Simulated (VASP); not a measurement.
Runs of VASP 6.6.1 on TiSi. Symmetry: Amm2, No. 38, orthorhombic system. Conventional cell: a = 3.799 Å, b = 3.613 Å, c = 4.279 Å, α = 90.00°, β = 90.00°, γ = 90.00°. Ti (site symmetry mm2) is surrounded by 8 Si at 2.62 to 2.90 Å and 4 Ti at 2.80 Å. Around Si (site symmetry mm2) lie 8 Ti at 2.62 to 2.90 Å and 4 Si at 2.80 Å. The cell comes from a database or a generator and needn't be the stable form of this composition.

```tsv
level	U	gap on the mesh (eV)	pressure (GPa)	largest force (eV/Å)
PBEsol+U	Ti d U = 2 eV	none	-1.1	0.05
PBEsol+U	Ti d U = 3 eV	none	0.7	0.05
PBEsol+U	Ti d U = 6 eV	none	6.5	0.06
PBEsol	-	none	-4.4	(a)
PBEsol+U	Ti d U = 5 eV	none	(b)	0.06
PBEsol+U	Ti d U = 4 eV	none	2.5	0.06
PBEsol+U	Ti d U = 8 eV	none	11.0	0.08
```

Alike in all rows: task single point; potentials or basis VASP PAW PBE potentials, release 64 (Ti_sv, Si); no spin polarisation; cell as given; k mesh 7 × 10 × 10; cutoff (eV) 520; smearing fermi-dirac 0.05 eV.

Problem. Estimate the missing entries.

Solution. (a) 0.04; (b) 4.4.

Caveats: the PAW data sets were made with another functional, which shifts forces and pressure a little; U without spin polarisation on a metal has little footing (some runs); the U is typed as a test and isn't derived for this compound (some runs).

A gap of «none» marks a metal or a gap under the smearing width.

Wall-clock times with 2 atoms in the input: PBEsol single point, 68 s; PBEsol+U single point (6 runs), 84 s to 1.7 min each. They ran on one MPI rank of Intel Xeon Platinum 8488C (Sapphire Rapids). Launch command: `mpirun -np 1 vasp_std > vasp.out`. This isn't a like-for-like benchmark. The hosts were shared with other jobs.
